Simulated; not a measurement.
Input of a run:

File input.yaml:

```yaml
crystal:
  lattice:
    - [-2.01653965, 2.01653965, 6.71838265]
    - [2.01653965, -2.01653965, 6.71838265]
    - [2.01653965, 2.01653965, -6.71838265]
  atoms:
    - { symbol: Ir, position: [0.0, 0.0, 0.0] }
    - { symbol: Ba, position: [0.64509312, 0.64509312, 0.0] }
    - { symbol: Ba, position: [0.35490688, 0.35490688, 0.0] }
    - { symbol: O, position: [0.0, 0.5, 0.5] }
    - { symbol: O, position: [0.84579416, 0.84579416, 0.0] }
    - { symbol: O, position: [0.15420584, 0.15420584, 0.0] }
    - { symbol: O, position: [0.5, 0.0, 0.5] }
hamiltonian:
  xc: pbe
  pseudopotentials: { kind: paw }
kpoints:
  mp_grid: { grid: [9, 9, 9] }
scf:
  occupations: { method: fermi_dirac, width: 0.05 }
output:
  forces: true
  stress: true
  eigenvalues: true
  write_density: true
  write_potential: true
  elf: true
  volumetric_format: npy
relax:
  f_tol: 0.01
  max_steps: 40
  cell: { stress_tol: 0.05, p_target: 5.0 }
```

Potentials or basis: built-in PAW.

Command:

```bash
$ dft run input.yaml --threads 4 --pin off --max-ram 11264MiB --backend cpu --events-out ev --progress --plain --runs-dir out
```

**Question.** Predict the relaxed volume.

**Answer.** 15.03 Å³/atom.

**Question.** Predict the band gap on the k mesh.

**Answer.** None (metal or under the smearing width).

**Question.** What does it give for the relaxed cell?

**Answer.** a = 7.176 Å, b = 7.176 Å, c = 7.176 Å, α = 147.70°, β = 147.70°, γ = 46.33°.

Final structure:
```
Ir Ba O
1.0
    -1.99639    1.99639    6.59773
     1.99639   -1.99639    6.59773
     1.99639    1.99639   -6.59773
Ir Ba O
1 2 4
Cartesian
  0.0000 0.0000 0.0000
  0.0000 0.0000 8.5261
  0.0000 0.0000 4.6694
  1.9964 0.0000 0.0000
  0.0000 0.0000 11.1311
  0.0000 0.0000 2.0644
  0.0000 1.9964 0.0000
```

Caveat: the pressure holds a Pulay correction of +0.5 GPa for the finite cutoff; an odd number of electrons without spin polarisation forces a metal; a magnetic or distorted state may lie lower. The run has no spin-orbit coupling, so splittings on Ba, Ir are missing.

Time and hardware: the PBE cell relaxation behind this (7 atoms in its input) took 66 s (wall time) on 4 threads of Arm Neoverse V1, with a peak memory of 0.64 GiB. The host was shared, and the program was a development build.
